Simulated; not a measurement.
Crystal: Eu2O3.

```xyz
5
Lattice="3.7883 0.0000 0.0000 -1.8941 3.2808 0.0000 0.0000 0.0000 5.8208" Properties=species:S:1:pos:R:3 pbc="T T T"
Eu    0.0000    2.1872    1.4112
Eu    1.8941    1.0936    4.4096
O     0.0000    2.1872    3.7900
O     1.8941    1.0936    2.0309
O     0.0000    0.0000    0.0000
```

Measurements of this composition are mostly on another form, of space group No. 206.

Base run:

```yaml
Program: an electronic-structure code
Functional: PBEsol
Potentials_or_basis: built-in PAW
Cutoff: "420 eV (not typed: the program's choice for these potentials)"
k_mesh: 7 × 7 × 4
Occupations: fermi-dirac, width 0.05 eV
Spin: collinear spin, ferromagnetic start
Starting_moments: "[10.5, 10.5, 0.0, 0.0, 0.0] μB"
Fixed_moment: 21 μB
```

Its results: pressure 32.8 GPa; site moments Eu +6.84; O +1.38, +1.66 μB; largest force 2.534 eV/Å.

Task: After a change of settings the same cell gave: pressure -7.1 GPa; site moments Eu +3.57; O -0.11, -0.14 μB; largest force 0.460 eV/Å. Which change was it?
A. fixed moment from 21 μB to 7 μB; moments at the start from [10.5, 10.5, 0.0, 0.0, 0.0] to [3.5, 3.5, 0.0, 0.0, 0.0]
B. fixed moment from 21 μB to 14 μB; moments at the start from [10.5, 10.5, 0.0, 0.0, 0.0] to [7.0, 7.0, 0.0, 0.0, 0.0]
C. fixed moment from 21 μB to 28 μB; moments at the start from [10.5, 10.5, 0.0, 0.0, 0.0] to [14.0, 14.0, 0.0, 0.0, 0.0]
D. fixed moment from 21 μB to 10.5 μB; moments at the start from [10.5, 10.5, 0.0, 0.0, 0.0] to [5.25, 5.25, 0.0, 0.0, 0.0]

Result: A.

Caveats: the total moment is fixed, so each spin has its own Fermi level; the PAW data sets come from PBE, with cores solved anew for the run's functional, which leaves a small shift of forces and pressure; the thresholds are loose for stress; the pressure on the cell as given is tens of GPa (some runs); forces of over 1 eV/Å show positions far from the minimum, so gaps and moduli don't describe the material at rest (some runs).

Run times: 7 timed runs behind this (PBEsol single point; inputs of 5 atoms) took 12 to 27 s of wall time each (median 21 s), on 2 threads of Arm Neoverse N1. Launch command: `dft run input.yaml --threads 2 --pin off --max-ram 5632MiB --backend cpu --events-out ev --progress --plain --runs-dir out`. The hosts were shared, and the program was a development build.
